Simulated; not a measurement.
Input of a run:

The input input.yaml:

```yaml
crystal:
  lattice:
    - [4.61507137, 0.0, 0.0]
    - [0.0, 2.9551944, 0.0]
    - [0.0, 0.0, 4.947513]
  atoms:
    - { symbol: Au, position: [0.75, 0.5, 0.67588952] }
    - { symbol: Au, position: [0.25, 0.5, 0.32411048] }
    - { symbol: Ti, position: [0.75, 0.0, 0.17980949] }
    - { symbol: Ti, position: [0.25, 0.0, 0.82019051] }
hamiltonian:
  xc: pbe
  pseudopotentials: { kind: paw }
kpoints:
  mp_grid: { grid: [6, 9, 6] }
scf:
  occupations: { method: gaussian, width: 0.019 }
output:
  forces: true
  stress: true
  eigenvalues: true
```

Potentials or basis: built-in PAW.

Run with:

```console
$ dft run input.yaml --threads 2 --pin off --max-ram 5632MiB --backend cpu --events-out ev --progress --plain --runs-dir out
```

**Question.** What does it give for the pressure?

**Answer.** 0.6 GPa.

**Question.** Predict the band gap on the k mesh.

**Answer.** None (metal or under the smearing width).

Stress tensor (GPa, compression positive):
```
 1.70  0.00  0.00
 0.00 -1.63  0.00
 0.00  0.00  1.63
```

The run has no spin-orbit coupling, so splittings on Au are missing.

Run time: the PBE single point behind this (4 atoms in its input) needed 2.8 s of wall time on 2 threads of Intel Xeon Platinum 8488C (Sapphire Rapids), with a peak memory of 0.5 GiB. The host was shared with other jobs. The program was a development build.
